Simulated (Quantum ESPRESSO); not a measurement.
# ScRu under changes of volume

One of the cells (16.430 Å³/atom); the others are scaled copies at fixed shape and fractional positions:

```
CELL_PARAMETERS angstrom
3.20300 0.00000 0.00000
0.00000 3.20300 0.00000
0.00000 0.00000 3.20300
ATOMIC_POSITIONS crystal
Ru 0.00000 0.00000 0.00000
Sc 0.50000 0.50000 0.50000
```

```yaml
Program: Quantum ESPRESSO 7.5
Functional: PBE
Potentials_or_basis: SSSP 1.3 efficiency PBE
Cutoff: 816 eV
Density_cutoff: 3265 eV
k_mesh: 8 × 8 × 8
Occupations: fermi-dirac, width 0.05 eV
Spin: no spin polarisation
```

| volume (Å³/atom) | energy over the lowest point (meV/atom) | pressure (GPa) |
| --- | --- | --- |
| 15.444 | 35.06 | 11.1 |
| 15.773 | 16.23 | 7.3 |
| 16.102 | ? | ? |
| 16.430 | 0.00 | 0.9 |
| 16.759 | 1.21 | -1.9 |
| 17.087 | 7.81 | -4.4 |
| 17.416 | 19.27 | -6.6 |

Question: What does the run at 16.102 Å³/atom give?

Answer: Energy over the lowest point 4.79 meV/atom; pressure 3.9 GPa.

Worked out: A Birch-Murnaghan fit of order 3 (a polynomial in V^(-2/3)) to the other rows has its minimum at 16.52 Å³/atom with B0 = V·E''(V) = 142 GPa and B' = 4.2. It gives 4.78 meV/atom at 16.102 Å³/atom, against the run's 4.79, and -dE/dV = 3.9 GPa, against 3.9.

Energies are extrapolated to zero smearing.

Cost: 6 timed runs behind this (PBE single point; inputs of 2 atoms) took 8.9 to 10 s of wall time each (median 9.7 s), on one thread of Intel Xeon 6975P-C (Granite Rapids). Launch command: `OMP_NUM_THREADS=1 pw.x -in pw.in > pw.out`. The hosts were shared with other jobs.
